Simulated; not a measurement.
# EuO under changes of volume

One of the cells (17.013 Å³/atom); the others are scaled copies at fixed shape and fractional positions:

```
Eu O
1.0
     0.00000    2.57195    2.57195
     2.57195    0.00000    2.57195
     2.57195    2.57195    0.00000
Eu O
1 1
Direct
  0.00000 0.00000 0.00000
  0.50000 0.50000 0.50000
```

- Program: an electronic-structure code
- Functional: PBE
- Potentials or basis: SSSP precision PAW
- Cutoff: 1020 eV
- Density cutoff: 10204 eV
- k mesh: 9 × 9 × 9
- Occupations: fermi-dirac, width 0.05 eV
- Spin: collinear spin, ferromagnetic start
- Starting moments: [7.0, 0.0] μB

```tsv
volume (Å³/atom)	energy over the lowest point (meV/atom)	pressure (GPa)	moment (μB per cell)
15.992	0.89	1.4	6.92
16.333	0.00	-0.7	6.94
16.673	3.42	-2.6	6.95
17.013	10.67	-4.3	6.96
17.354	21.29	-5.7	6.97
17.694	?	?	?
18.034	51.16	-8.2	6.98
```

Problem. What does the run at 17.694 Å³/atom give?

Solution. Energy over the lowest point 34.90 meV/atom; pressure -7.0 GPa; moment 6.98 μB per cell.

Worked out: A Birch-Murnaghan fit of order 3 (a polynomial in V^(-2/3)) to the other rows has its minimum at 16.23 Å³/atom with B0 = V·E''(V) = 100 GPa and B' = 4.8. It gives 34.91 meV/atom at 17.694 Å³/atom, against the run's 34.90, and -dE/dV = -7.1 GPa, against -7.0. A straight line through the other rows of the moment, of slope 0.0285 μB per Å³/atom, gives 6.98 μB, against the run's 6.98.

Energies are extrapolated to zero smearing.

Caveats: a cell with one magnetic atom can't hold antiferromagnetic order, which such compounds often take; without U or exact exchange the f levels are misplaced, which can close gaps and shift moments and volumes.

Cost: 7 timed runs behind this (PBE single point; inputs of 2 atoms) took 2.4 to 2.9 s of wall time each (median 2.6 s), on 2 threads of AMD EPYC 9B45 (Zen 5). Launch command: `dft run input.yaml --threads 2 --pin off --max-ram 5120MiB --backend cpu --events-out ev --progress --plain --runs-dir out`. The hosts were shared with other jobs. The program was a development build.
